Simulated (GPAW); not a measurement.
SnS2 (Berndtite-2T):

```
Sn S
1.0
     3.63900    0.00000    0.00000
    -1.81950    3.15147    0.00000
     0.00000    0.00000    5.86800
Sn S
1 2
Direct
  0.00000 0.00000 0.00000
  0.66667 0.33333 0.75000
  0.33333 0.66667 0.25000
```

Base run:

| Property | Result |
| --- | --- |
| Program | GPAW 26.7.0 |
| Functional | GLLB-SC |
| Potentials or basis | the program's PAW data sets (release 1.2.1) made for this functional |
| Cutoff | 400 eV |
| Basis | pw |
| k mesh | 7 × 7 × 4 |
| Occupations | fermi-dirac, width 0.001 eV |
| Spin | no spin polarisation |

Its results: band gap on the k mesh, kohn-sham part alone 1.82 eV, indirect (least direct gap 2.24 eV); electronic dielectric tensor (diagonal) 6.83, 6.83, 5.03.

The run is repeated on the same cell with these changes: functional from GLLB-SC to RPBE. What comes out?

Band gap on the k mesh 1.56 eV, indirect (least direct gap 2.02 eV); electronic dielectric tensor (diagonal) 7.53, 7.53, 5.45.

Caveats: the long-wavelength limit can be off by a per cent or two; spin-orbit coupling is left out, which moves the levels of the heavy elements; an odd mesh through Γ misses points on the zone boundary, where band edges often lie; a model potential gives levels but no total energy (some runs); response on these states lacks terms of the Hamiltonian (some runs).

Timing: of two timed runs behind this (inputs of 3 atoms), the shorter needed 4 min of wall time and the longer 4.6 min, on one thread of AMD EPYC 7B13 (Zen 3). The hosts were shared with other jobs.
